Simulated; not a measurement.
## Eigenvalues along a path: ZrC

```yaml
crystal:
  lattice:
    - [0.00000, 2.36500, 2.36500]
    - [2.36500, 0.00000, 2.36500]
    - [2.36500, 2.36500, 0.00000]
  atoms:
    - { symbol: Zr, position: [0.50000, 0.50000, 0.50000] }
    - { symbol: C, position: [0.00000, 0.00000, 0.00000] }
```

The base volume is that of a database entry, so it needn't be at zero pressure; the structure needn't be the stable phase, at rest or compressed.

Level of theory: DFT with r²SCAN, scalar-relativistic, in the program; a Γ-centred 13×13×13 k mesh, Fermi–Dirac smearing of 0.05 eV, no spin polarisation. LAPW: all electrons, basis error target 1 meV/atom.

Path points, in fractions of the reciprocal vectors: Γ (0.000, 0.000, 0.000), X (0.500, 0.000, 0.500), U (0.625, 0.250, 0.625), K (0.375, 0.375, 0.750), L (0.500, 0.500, 0.500), W (0.500, 0.250, 0.750). The distance column jumps between branches of the path. Levels in eV from the Fermi level; bands 15 to 20, counted from the lowest band of the run. The gap is zero, the pressure -2.59 GPa.

```
# k(1/Å) point b15 b16 b17 b18 b19 b20
0.000 Γ -12.01 0.88 0.88 0.88 1.27 1.27
0.190 - -11.86 -0.37 0.31 0.31 1.05 2.07
0.380 - -11.46 -1.99 -0.17 -0.17 0.52 3.13
0.569 - -10.99 -3.14 -0.41 -0.41 -0.13 3.42
0.759 - -10.68 -3.55 -0.73 -0.42 -0.42 3.77
0.949 - -10.67 -3.24 -1.21 -0.29 -0.29 4.12
1.139 - -10.80 -2.60 -1.51 -0.13 -0.13 4.38
1.328 X -10.86 -2.27 -1.61 -0.05 -0.05 4.47
1.395 - -10.85 -2.28 -1.66 -0.12 -0.01 4.56
1.463 - -10.80 -2.29 -1.78 -0.29 0.10 4.82
1.530 - -10.73 -2.32 -1.98 -0.54 0.29 5.22
1.597 - -10.64 -2.35 -2.23 -0.83 0.54 5.55
1.664 - -10.52 -2.51 -2.38 -1.14 0.85 5.41
1.731 - -10.39 -2.82 -2.42 -1.44 1.21 5.24
1.798 U -10.25 -3.14 -2.45 -1.72 1.63 5.05
2.611 K -10.25 -3.14 -2.45 -1.72 1.63 5.05
2.813 - -9.85 -3.98 -2.50 -2.39 3.13 4.36
3.014 - -9.73 -4.34 -2.72 -2.39 3.60 4.54
3.215 - -10.07 -3.97 -2.63 -2.08 2.84 4.02
3.417 - -10.71 -2.99 -2.14 -1.53 2.19 3.33
3.618 - -11.36 -1.66 -1.25 -0.76 1.69 2.64
3.819 - -11.84 -0.21 -0.05 0.14 1.37 1.88
4.020 Γ -12.01 0.88 0.88 0.88 1.27 1.27
4.185 - -11.89 0.06 0.24 0.24 1.49 1.49
4.349 - -11.56 -1.09 -0.68 -0.68 1.86 1.86
4.513 - -11.05 -2.27 -1.51 -1.51 2.40 2.40
4.678 - -10.43 -3.40 -2.19 -2.19 3.09 3.09
4.842 - -9.78 -4.39 -2.68 -2.68 3.82 3.82
5.006 - -9.23 -5.13 -2.98 -2.98 4.42 4.42
5.171 L -8.99 -5.43 -3.08 -3.08 4.67 4.67
5.305 - -9.07 -5.34 -3.03 -3.03 4.43 4.65
5.439 - -9.25 -5.06 -2.90 -2.89 4.01 4.52
5.573 - -9.51 -4.64 -2.74 -2.67 3.66 4.20
5.708 - -9.77 -4.13 -2.61 -2.45 3.47 3.81
5.842 - -9.99 -3.59 -2.52 -2.30 3.41 3.55
5.976 - -10.13 -3.09 -2.47 -2.33 3.43 3.45
6.110 W -10.18 -2.79 -2.46 -2.46 3.45 3.45
6.205 - -10.22 -2.68 -2.46 -2.42 2.80 4.07
6.300 - -10.33 -2.44 -2.37 -2.35 2.15 4.62
6.395 - -10.47 -2.40 -2.22 -1.89 1.53 5.07
6.490 - -10.62 -2.35 -2.06 -1.31 0.95 5.41
6.585 - -10.75 -2.31 -1.87 -0.72 0.46 5.07
6.679 - -10.83 -2.28 -1.69 -0.24 0.09 4.65
6.774 X -10.86 -2.27 -1.61 -0.05 -0.05 4.47
```

Timing: the run behind this (2 atoms in its input) took 16 s of wall time on one thread of Intel Xeon Platinum 8488C (Sapphire Rapids), with a peak memory of 0.44 GiB. Launch command: `dft run input.yaml --threads 1 --pin off --max-ram 2048MiB --backend cpu --events-out ev --progress --plain --runs-dir out`. The host was shared with other jobs. The program was a development build.
